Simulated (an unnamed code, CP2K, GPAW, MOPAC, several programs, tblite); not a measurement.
# AlAs: cheap methods against density-functional theory, part 2 of 2

Aim: run AlAs through methods of unlike cost and see what each gets, and at what price.

Several programs; a static lattice, no spin polarisation. The steps go on from the part before.

**6. GLLB-SC (model potential, GPAW 26.7.0)**

GLLB-SC adds a derivative discontinuity to the Kohn-Sham gap; it has no energy to relax with.

The input, run.py:

```python
import json
from ase import Atoms
from gpaw import GPAW, PW, FermiDirac

atoms = Atoms(['Al', 'Al', 'As', 'As'],
              cell=[[4.006303, -0.0, 0.0], [-2.003151, 3.46956, -0.0], [0.0, -0.0, 6.58643]],
              scaled_positions=[[0.333333, 0.666667, 0.00082], [0.666667, 0.333333, 0.50082], [0.333333, 0.666667, 0.37518], [0.666667, 0.333333, 0.87518]],
              pbc=True)
calc = GPAW(mode=PW(400), xc='GLLBSC', kpts={'size': (6, 6, 4), 'gamma': True},
            occupations=FermiDirac(0.02), maxiter=100, legacy_gpaw=True, txt='gpaw.txt')
atoms.calc = calc
res = {'energy': atoms.get_potential_energy(force_consistent=True)}
res['electrons'] = calc.get_number_of_electrons()
res['k'] = calc.get_ibz_k_points().tolist()
res['levels'] = [calc.get_eigenvalues(kpt=i).tolist() for i in range(len(res['k']))]
points = [[0.0, 0.0, 0.0], [0.5, 0.0, 0.0], [0.333333, 0.333333, 0.0], [0.0, 0.0, 0.5], [0.5, 0.0, 0.5], [0.333333, 0.333333, 0.5], [0.0, -0.5, 0.372396]]
bands = calc.fixed_density(kpts=points, symmetry='off', nbands=round(res['electrons']) // 2 + 6, convergence={'bands': -2}, txt='bands.txt')
res['points'] = [bands.get_eigenvalues(kpt=i).tolist() for i in range(len(points))]
homo, lumo = bands.get_homo_lumo()
potential = calc.hamiltonian.xc.response.calculate_discontinuity_potential(homo, lumo)
res['discontinuity'] = bands.hamiltonian.xc.response.calculate_discontinuity(potential)
json.dump(res, open('results.json', 'w'))
print('free energy (eV):', round(res['energy'], 5))
```

On the command line:

```console
$ python run.py
```

Output, cut to the lines that bear on the results:

```text
[...]
  mode: {ecut: 400.0,
[...]
    cutoffs:
[...]
  Cutoff energy: 400.000 eV
[...]
  Total Charge: 0.000000
[...]
Number of atoms: 4
[...]
Number of bands in calculation: 14
Number of valence electrons: 16
[...]
iter:   1   -20.262317
[...]
iter:  14   -19.889063c  -8.12c -4.24c
Converged after 14 iterations.
Dipole moment: (0.000000, -0.000000, 3.475222) |e|*Ang
Energy contributions relative to reference atoms: (reference = -136096.876219)
Kinetic:        +75.636381
Potential:      -67.674057
External:        +0.000000
XC:             -28.090000
Entropy (-ST):   +0.000000
Local:           +0.238612
SIC:             +0.000000
--------------------------
Free energy:    -19.889063
Extrapolated:   -19.889063
GLLBSC response reference energy: 3.62797 eV (from HOMO)
[...]
 Kpt  Band  Eigenvalues  Occupancy
  0     6      3.62806    2.00000
  0     7      3.62807    2.00000
  0     8      5.83904    0.00000
  0     9      6.12119    0.00000
  1     6      3.46478    2.00000
  1     7      3.46480    2.00000
  1     8      6.04174    0.00000
  1     9      6.99300    0.00000
Fermi level: 4.73292
Gap: 2.041 eV
Transition (v -> c):
  (s=0, k=0, n=7, [0.00, 0.00, 0.00]) -> (s=0, k=73, n=8, [0.50, 0.50, 0.00])
Direct/indirect transitions are different
Direct gap: 2.211 eV
Transition at: (s=0, k=0, n=7, [0.00, 0.00, 0.00])
free energy (eV): -19.88906
```

Kohn-Sham gap 2.03 eV; with the derivative discontinuity of 0.91 eV the gap is 2.94 eV.

**7. PBE (plane waves, the unnamed code)**

The input, input.yaml:

```yaml
crystal:
  lattice:
    - [4.006302881, 0.0, 0.0]
    - [-2.0031514405, 3.4695600702, 0.0]
    - [0.0, 0.0, 6.5864299532]
  atoms:
    - { symbol: Al, position: [0.3333333333, 0.6666666667, 0.0008199345] }
    - { symbol: Al, position: [0.6666666667, 0.3333333333, 0.5008199345] }
    - { symbol: As, position: [0.3333333333, 0.6666666667, 0.3751800655] }
    - { symbol: As, position: [0.6666666667, 0.3333333333, 0.8751800655] }
kpoints:
  mp_grid: { grid: [12, 12, 4] }
  band_path:
    path:
      - [0.0, 0.0, 0.0]
      - [0.5, 0.0, 0.0]
      - [0.3333333333, 0.3333333333, 0.0]
      - [0.0, 0.0, 0.5]
      - [0.5, 0.0, 0.5]
      - [0.3333333333, 0.3333333333, 0.5]
      - [0.0, -0.5, 0.372396]
    npoints: 1
hamiltonian:
  xc: pbe
scf:
  occupations: { method: fixed }
  n_extra_bands: 5
output:
  forces: true
  stress: true
  eigenvalues: true
```

On the command line:

```console
$ dft run input.yaml --threads 2 --pin off --max-ram 2764MiB --backend cpu --events-out ev --progress --plain --runs-dir out
```

Output, cut to the lines that bear on the results:

```text
Warning: RAYON_NUM_THREADS=2 ignored (pool sized by the plan → 2); use --threads N
scf.n_extra_bands = 5 over 18 filled bands (N_el = 36.0): the run solves 23 bands
[...]
Pseudopotentials: kind: paw
Pseudopotential: Al, paw, valence charge 3, recommended cutoff 420 eV (normal), Al.paw
Pseudopotential: As, paw, valence charge 15, recommended cutoff 420 eV (normal), As.paw
Functional definition: PBE
[...]
Crystal: 4 atoms, lattice volume = 91.552 Å³
Basis set: ecut = 420 eV, 1787 PW (Γ), exchange–correlation on 54×54×90 points (8 copies of the dense FFT grid, shifted against one another)
Bands: 23, of which v1, the nominal top of the filled ones, is band 18 counted from 1 (17 counted from 0)
Symmetry: 12 space group operations
Space group: P63mc (ITA 186), of the structure as read, at distance tolerance 4.5e-5 Å
k-points: 57 of 576 (time reversal used)
[...]
SCF iter   1: F=—  HF=-10789.197264 eV  |F-HF|=—  |Δ(HF+E_count)|=         —  Δρ=1.38e-3  dr2=3.15e-3  ethr=1.77e-3  ⟨swp⟩=5.0  Hψ=5285  notcnv=0  defer=163
[...]
SCF iter   6: F=-10789.196190 eV  HF=-10789.196190 eV  |F-HF|=1.31e-8  |Δ(HF+E_count)|=   1.12e-6  Δρ=6.76e-6  dr2=4.17e-8  ethr=2.78e-10  ⟨swp⟩=8.3  Hψ=7504  notcnv=0
[...]
NSCF: frozen V_eff on 7 k-points
SCF converged after 6 iterations
Free energy (F): -10789.196190 eV
[...]
E sigma→0 (E₀):  -10789.196190 eV
Fermi energy:    6.366359 eV
[...]
--- Forces (eV/Å), atoms counted from 1 ---
  atom   1  Al     0.00000000    -0.00000000    -0.00338156
  atom   2  Al     0.00000000     0.00000000    -0.00338156
  atom   3  As     0.00000000    -0.00000000     0.00338135
  atom   4  As    -0.00000000     0.00000000     0.00338135
[...]
--- Stress (GPa, compression-positive) ---
        1.847368       0.000000      -0.000000
        0.000000       1.847368       0.000000
        0.000000       0.000000       1.862217
  P = ⅓ Tr σ = 1.8523 GPa (18.523 kbar)
--- Band table (eV; the first three rows and the last of 57) ---
[... band rows left out ...]
[...]
```

It took 5.5 s on 2 threads of Arm Neoverse V2, shared host; peak memory 0.36 GiB.

Gap 1.71 eV; pressure 1.9 GPa.

An earlier relaxation at this level, not shown, gives 23.49 Å³ an atom.

Further single points at scaled volumes (its own cell, shape and fractional coordinates held; logs not shown):

```tsv
volume (Å³/atom)	energy (meV/atom, from the lowest)
22.08	20.0
22.79	4.8
23.49	0.0
24.20	4.1
24.90	15.9
```

A third-order Birch-Murnaghan fit gives V₀ = 23.50 Å³ an atom and B₀ = 67 GPa, with shape and fractional coordinates held.

**8. r2SCAN (plane waves, the unnamed code)**

Changes to input.yaml since step 7:

```diff
@@ -23,3 +23,3 @@
 hamiltonian:
-  xc: pbe
+  xc: r2scan
 scf:
```

On the command line:

```console
$ dft run input.yaml --threads 2 --pin off --max-ram 2764MiB --backend cpu --events-out ev --progress --plain --runs-dir out
```

Output, cut to the lines that bear on the results:

```text
Warning: RAYON_NUM_THREADS=2 ignored (pool sized by the plan → 2); use --threads N
scf.n_extra_bands = 5 over 18 filled bands (N_el = 36.0): the run solves 23 bands
[...]
[... 1 set-up line as earlier in the session ...]
Pseudopotential: Al, paw, valence charge 3, recommended cutoff 500 eV (meta_gga), Al.paw
Pseudopotential: As, paw, valence charge 15, recommended cutoff 500 eV (meta_gga), As.paw
Functional definition: r2SCAN
[...]
Crystal: 4 atoms, lattice volume = 91.552 Å³
Basis set: ecut = 500 eV, 2311 PW (Γ), exchange–correlation on 120×120×200 points (64 copies of the dense FFT grid, shifted against one another)
Bands: 23, of which v1, the nominal top of the filled ones, is band 18 counted from 1 (17 counted from 0)
[... 2 set-up lines as earlier in the session ...]
k-points: 57 of 576 (time reversal used)
[...]
SCF iter   1: F=—  HF=-10812.422434 eV  |F-HF|=—  |Δ(HF+E_count)|=         —  Δρ=3.37e-3  dr2=2.03e-2  dr2_τ=1.77e-2  ethr=1.77e-3  ⟨swp⟩=5.0  Hψ=5296  notcnv=0  defer=161
[...]
SCF iter   6: F=-10812.464150 eV  HF=-10812.464150 eV  |F-HF|=3.60e-8  |Δ(HF+E_count)|=   8.88e-7  Δρ=6.11e-6  dr2=3.26e-8  dr2_τ=4.37e-10  ethr=2.78e-10  ⟨swp⟩=8.7  Hψ=7827  notcnv=0
[...]
NSCF: frozen V_eff on 7 k-points
SCF converged after 6 iterations
Free energy (F): -10812.464150 eV
[...]
E sigma→0 (E₀):  -10812.464150 eV
Fermi energy:    6.158893 eV
[...]
--- Forces (eV/Å), atoms counted from 1 ---
  atom   1  Al    -0.00000000    -0.00000000    -0.00219473
  atom   2  Al    -0.00000000     0.00000000    -0.00219473
  atom   3  As     0.00000000    -0.00000000     0.00214038
  atom   4  As     0.00000000     0.00000000     0.00214038
[...]
--- Stress (GPa, compression-positive) ---
       -0.031237       0.000000       0.000000
       -0.000000      -0.031237       0.000000
        0.000000       0.000000       0.043287
  P = ⅓ Tr σ = -0.0064 GPa (-0.064 kbar)
--- Band table (eV; the first three rows and the last of 57) ---
[... band rows left out ...]
[...]
```

It took 14 s on 2 threads of Arm Neoverse V2, shared host; peak memory 0.52 GiB.

Gap 2.12 eV; pressure 0.0 GPa.

An earlier relaxation at this level, not shown, gives 22.89 Å³ an atom.

Further single points at scaled volumes (its own cell, shape and fractional coordinates held; logs not shown):

```tsv
volume (Å³/atom)	energy (meV/atom, from the lowest)
21.51	21.8
22.20	5.2
22.89	0.0
23.57	4.6
24.26	17.6
```

A third-order Birch-Murnaghan fit gives V₀ = 22.89 Å³ an atom and B₀ = 76 GPa, with shape and fractional coordinates held.

**9. The ladder**

Run the same way but not shown above: GFN2-xTB (tblite), PBE/single-zeta, PBE/SZV, coarse PBE.

Gap and time are those of the single point on the reference cell; the volume comes from each method's relaxation, or else from its energy curve; the modulus is at fixed shape. Times are rough (shared host). GLLB-SC's gap includes its derivative discontinuity.

```tsv
method	kind	gap (eV)	volume (Å³/atom)	B₀ (GPa)	atoms computed	CPU time
PM6	semi-empirical	–	–	–	72	–
PM7	semi-empirical	6.60	22.32	153	72	–
GFN1-xTB (tblite)	tight binding	0.54	21.94	63	72	–
GFN2-xTB (tblite)	tight binding	1.86	24.25	53	72	–
PBE/DZVP	small basis	1.77	23.71	66	4	–
PBE/single-zeta	small basis	1.67	–	–	4	–
PBE/SZV	small basis	2.31	24.50	67	4	–
coarse PBE	low cutoff and mesh	1.71	–	–	4	2.9 s
GLLB-SC	model potential	2.94	–	–	4	–
PBE	plane waves	1.71	23.49	67	4	11 s
r2SCAN	plane waves	2.12	22.89	76	4	28 s
```

**10. What came out**

The summary covers parts 1 to 2.

```
                                               quantity                                             value
                                                 r2SCAN             gap 2.12 eV, 22.89 Å³/atom, B₀ 76 GPa
         gap: nearest and farthest of the other methods                PBE/SZV (+0.18 eV), PM7 (+4.48 eV)
      volume: nearest and farthest of the other methods                    PM7 (-2.5 %), PBE/SZV (+7.0 %)
bulk modulus: nearest and farthest of the other methods  PBE/DZVP, PBE/SZV (about 13 % off); PM7 (+101 %)
```

What this shows: For the gap, of the 8 methods compared (full PBE left aside), PBE/SZV comes nearest to r2SCAN and PM7 is farthest. Among the 5 methods compared for the volume (full PBE left aside), PM7 is nearest to r2SCAN and PBE/SZV farthest. For the bulk modulus (full PBE left aside), PBE/DZVP, PBE/SZV tie for nearest to r2SCAN; PM7 is farthest. A minimal basis or a coarse cutoff and mesh shifts results by its own error, so closeness to r2SCAN can be chance. Cluster runs see only the k-points that fold onto the zone centre, so their gaps can miss the band edges. GLLB-SC is compared with its derivative discontinuity added. PM6 ended in an unphysical state and is left out of the comparison. No volume is given for PBE/single-zeta, coarse PBE, which can hide a larger miss. r2SCAN is a yardstick, not the truth: it usually gives gaps below the measured ones.
